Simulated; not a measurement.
# Be5Au: straining the crystal, equal strain of all cell vectors

The task here is to estimate one member of a computed series from the others.

Method: DFT PBEsol, scalar-relativistic, plane waves, PAW.

2 further runs of the same task are left out: 2 set aside as unsound or not needed.

## Starting point

Symmetry: F-43m, No. 216, cubic system. The conventional cell has a = 6.072 Å, b = 6.072 Å, c = 6.072 Å, α = 90.00°, β = 90.00°, γ = 90.00°. Around Be (site symmetry 3m) lie 9 Be at 2.14 to 2.52 Å and 3 Au at 2.52 Å. Be (site symmetry -43m) is surrounded by 12 Be at 2.52 Å and 4 Au at 2.63 Å. Au (site symmetry -43m) has 16 Be at 2.52 to 2.63 Å in its first shell of neighbours.

As a file:

```cif
data_structure
_symmetry_space_group_name_H-M 'P 1'
_symmetry_Int_Tables_number 1
_cell_length_a 4.2937
_cell_length_b 4.2937
_cell_length_c 4.2937
_cell_angle_alpha 60.000
_cell_angle_beta 60.000
_cell_angle_gamma 60.000
_cell_volume 55.97
loop_
_atom_site_label
_atom_site_type_symbol
_atom_site_fract_x
_atom_site_fract_y
_atom_site_fract_z
_atom_site_occupancy
Be1 Be 0.37525 0.87425 0.37525 1
Be2 Be 0.37525 0.37525 0.87425 1
Be3 Be 0.37525 0.37525 0.37525 1
Be4 Be 0.87425 0.37525 0.37525 1
Be5 Be 0.75000 0.75000 0.75000 1
Au1 Au 0.00000 0.00000 0.00000 1
```

It is the result of an earlier relaxation at this level (volume 9.33 Å³/atom; gap on the mesh: none (metal)).

Set-up of the first run:

File input.yaml:

```yaml
crystal:
  lattice:
    - [0.0, 3.0360849186, 3.0360849186]
    - [3.0360849186, 0.0, 3.0360849186]
    - [3.0360849186, 3.0360849186, 0.0]
  atoms:
    - { symbol: Be, position: [0.3752511074, 0.8742466779, 0.3752511074] }
    - { symbol: Be, position: [0.3752511074, 0.3752511074, 0.8742466779] }
    - { symbol: Be, position: [0.3752511074, 0.3752511074, 0.3752511074] }
    - { symbol: Be, position: [0.8742466779, 0.3752511074, 0.3752511074] }
    - { symbol: Be, position: [0.75, 0.75, 0.75] }
    - { symbol: Au, position: [0.0, 0.0, 0.0] }
basis:
  ecutwfc: 420
kpoints:
  mp_grid: { grid: [10, 10, 10] }
hamiltonian:
  xc: pbesol
scf:
  occupations: { method: gaussian, width: 0.1 }
output:
  forces: true
  stress: true
  eigenvalues: true
```

The run is started by

```sh
$ dft run input.yaml --threads 1 --pin off --max-ram 2560MiB --backend cpu --events-out ev --progress --plain --runs-dir out
```

Among the steps run: Zero strain; Strain -1.0 %; The cell strained by +1.0 %; Strain -2.0 %; At +2.0 %; Strain -3.0 %; The cell strained by +3.0 %.

One of the session's tables, all rows but one given; the rest of the session is left out.

Lengths are those of the vectors of the cell that was run; stresses in GPa:

```
strain (%)  ΔE (meV/atom)  a (Å)  b (Å)  c (Å)
      -3.0           37.6  4.165  4.165  4.165
      -2.0           16.3  4.208  4.208  4.208
      -1.0              ?      ?      ?      ?
      +0.0            0.0  4.294  4.294  4.294
      +1.0            3.7  4.337  4.337  4.337
      +2.0           14.4  4.380  4.380  4.380
      +3.0           31.5  4.422  4.422  4.422
```

Q: Estimate the row for strain (%) = -1.0 from the others.

Worked estimate for «ΔE (meV/atom)». A straight line through the neighbours (-2.0, 16.3) and (0.0, 0.0) gives 16.3 + (0.0 − 16.3) × (-1.0 + 2.0) / (0.0 + 2.0) = 8.2; a parabola fitted to 4 rows on both sides gives 4.0.

The run gave: ΔE (meV/atom): 4.0; a (Å): 4.251; b (Å): 4.251; c (Å): 4.251. In «ΔE (meV/atom)» the line misses by +4.2 and the parabola by 0.0.

ΔE is over the unstrained cell. Stress in GPa, positive in compression, on the Cartesian axes of the input. 

Limits of these values: Warnings in the runs' records: stress scf threshold loose.

Wall-clock times with 6 atoms in the input: PBEsol single point, 4.1 s; PBEsol relaxation (6 runs), 8.6 to 10 s each; PBEsol cell relaxation, 20 s. They ran on one thread of Arm Neoverse V2. This isn't a like-for-like benchmark. The hosts were shared, so the times are rough. The program was a development build.
